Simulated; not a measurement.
A plane-wave DFT run (scalar-relativistic PAW potentials unless the input names others): input and command.

```yaml
crystal:
  lattice:
    - [2.68580898, 1.5506525376, 4.75937838]
    - [-2.68580898, 1.5506525376, 4.75937838]
    - [0.0, -3.1013050752, 4.75937838]
  atoms:
    - { symbol: Zn, position: [0.3626342134, 0.3686160957, 0.3678253586] }
    - { symbol: Zn, position: [0.6299171016, 0.6358989839, 0.6351082468] }
    - { symbol: Sn, position: [0.1425287619, 0.1520210203, 0.1559568104] }
    - { symbol: Sn, position: [0.8421910335, 0.8516832919, 0.855619082] }
    - { symbol: O, position: [0.0705229077, 0.4199272676, 0.7298267854] }
    - { symbol: O, position: [0.7889167899, 0.0523096732, 0.4482136012] }
    - { symbol: O, position: [0.4682674671, 0.7605942032, 0.0288191813] }
    - { symbol: O, position: [0.9694217329, 0.528988377, 0.2102682664] }
    - { symbol: O, position: [0.5773285765, 0.2410356842, 0.9277180065] }
    - { symbol: O, position: [0.2693582709, 0.9512084984, 0.5572747106] }
basis:
  ecutwfc: "30 meV"
kpoints:
  mp_grid: { grid: [6, 6, 6] }
hamiltonian:
  xc: pbe
scf:
  occupations: { method: gaussian, width: 0.05 }
  max_iter: 75
output:
  forces: true
  eigenvalues: true
  stress: true
```

```bash
dft run input.yaml --threads 2 --pin off --max-ram 5120MiB --backend cpu --events-out ev --progress --plain --runs-dir out
```

Q: Will this input run?

A: The program refuses it, because of a cutoff in the wrong unit (basis.ecutwfc: 420 → "30 meV"). With the sound run's settings it is accepted.

Abridged log:
```
Error: inconsistent input (basis.ecutwfc, kpoints): the smallest per-k basis holds n_pw = 0 plane waves (k-point 1, counted from 0 among those solved) but the deck needs at least 45 band(s) per channel, and no run solves more bands than the smallest per-k basis has plane waves; raise basis.ecutwfc until the smallest per-k basis, which caps the automatic band count, holds at least 45 plane waves
```